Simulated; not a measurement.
Zn3Cd3B4O12 — Zn-67 NMR of the central transition

Cell: a computed structure from the Materials Project (it need not be an observed phase), taken as it stands.

```
Zn Cd B O
1.0
     4.25459    2.45639    4.24684
    -4.25459    2.45639    4.24684
     0.00000   -4.91278    4.24684
Zn Cd B O
3 3 4 12
Direct
  0.51790 0.21825 0.83515
  0.83515 0.51790 0.21825
  0.21825 0.83515 0.51790
  0.01710 0.34346 0.71600
  0.71600 0.01710 0.34346
  0.34346 0.71600 0.01710
  0.89250 0.89250 0.89250
  0.40591 0.40591 0.40591
  0.63705 0.63705 0.63705
  0.15206 0.15206 0.15206
  0.80810 0.08157 0.79099
  0.79099 0.80810 0.08157
  0.08157 0.79099 0.80810
  0.34905 0.27770 0.58880
  0.58880 0.34905 0.27770
  0.27770 0.58880 0.34905
  0.82419 0.57454 0.51846
  0.51846 0.82419 0.57454
  0.57454 0.51846 0.82419
  0.33932 0.06159 0.05305
  0.05305 0.33932 0.06159
  0.06159 0.05305 0.33932
```

Atoms are numbered from 1 in the order listed; like atoms form one site, named after its first atom.

All values are calculated (DFT, PBE, plane waves and PAW, scalar-relativistic, 420 eV cutoff, Γ-centred 3×3×3 k-points, Fermi–Dirac smearing 0.02 eV), not measured.

Zn-67 has I = 5/2 and Q = 122.0 mb (Pyykkö 2018); at 9.4 T its Larmor frequency is ν₀ = 25.1 MHz. Only the quadrupole interaction is simulated: positions count from each site's isotropic chemical shift, and shift anisotropy, dipolar and J coupling are left out.

Q: Simulate the second-order pattern (static powder, Gaussian broadening 20 kHz) of site Zn (4 O at 1.96–2.03 Å; also 4 O at 3.21–3.33 Å).

A: The calculation gives C_Q = 17.0 MHz and η = 0.33, so ν_Q = 2.56 MHz and the centre of gravity lies at -2871 ppm (-72.0 kHz).

(offset (kHz), height): (-335.1, 0), (-312.4, 17), (-289.7, 46), (-267.0, 50), (-244.3, 54), (-221.6, 59), (-198.9, 66), (-176.2, 81), (-153.5, 100), (-130.8, 81), (-108.1, 69), (-85.4, 64), (-62.7, 61), (-40.0, 60), (-17.3, 59), (5.4, 54), (28.2, 50), (50.9, 55), (73.6, 68), (96.3, 97), (119.0, 69), (141.7, 47), (164.4, 17), (187.1, 0)

The run behind this (22 atoms in its input) took 30 s (wall time) on one thread of Intel Xeon Platinum 8259CL (Skylake/Cascade Lake). Command: `dft run input.yaml --threads 1 --pin off --max-ram 2560MiB --backend cpu --events-out ev --progress --plain --runs-dir out`. The host was shared, and the program was a development build.
